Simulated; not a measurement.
Crystal: AlRh.

```
CELL_PARAMETERS angstrom
2.97732 0.00000 0.00000
0.00000 2.97732 0.00000
0.00000 0.00000 2.97732
ATOMIC_POSITIONS crystal
Rh 0.50000 0.50000 0.50000
Al 0.00000 0.00000 0.00000
```

The cell comes from a database or a generator and needn't be the stable form of this composition.

Base run:

```yaml
Program: an electronic-structure code
Functional: LDA
Potentials_or_basis: built-in PAW
Cutoff: "420 eV (not typed: the program's choice for these potentials)"
k_mesh: 7 × 7 × 7
Occupations: fermi-dirac, width 0.05 eV
Spin: spin-orbit coupling, no magnetisation
```

Its results: band gap on the k mesh none (metal or under the smearing width); pressure -6.3 GPa.

**Question.** The run is repeated on the same cell with these changes: functional from LDA to PBE. What comes out?

**Answer.** Band gap on the k mesh none (metal or under the smearing width); pressure 4.8 GPa.

PBE binds less tightly than LDA, so the same cell stands under more pressure.

Caveats: the PAW data sets come from PBE, with cores solved anew for the run's functional, which leaves a small shift of forces and pressure (some runs).

Wall time of the runs with 2 atoms in the input: PBE band structure with spin-orbit coupling, 2.3 s on 2 threads of Intel Xeon Platinum 8375C (Ice Lake); LDA band structure with spin-orbit coupling, 4 s on 2 threads of Arm Neoverse V2. This isn't a like-for-like benchmark. The hosts were shared with other jobs. The program was a development build.
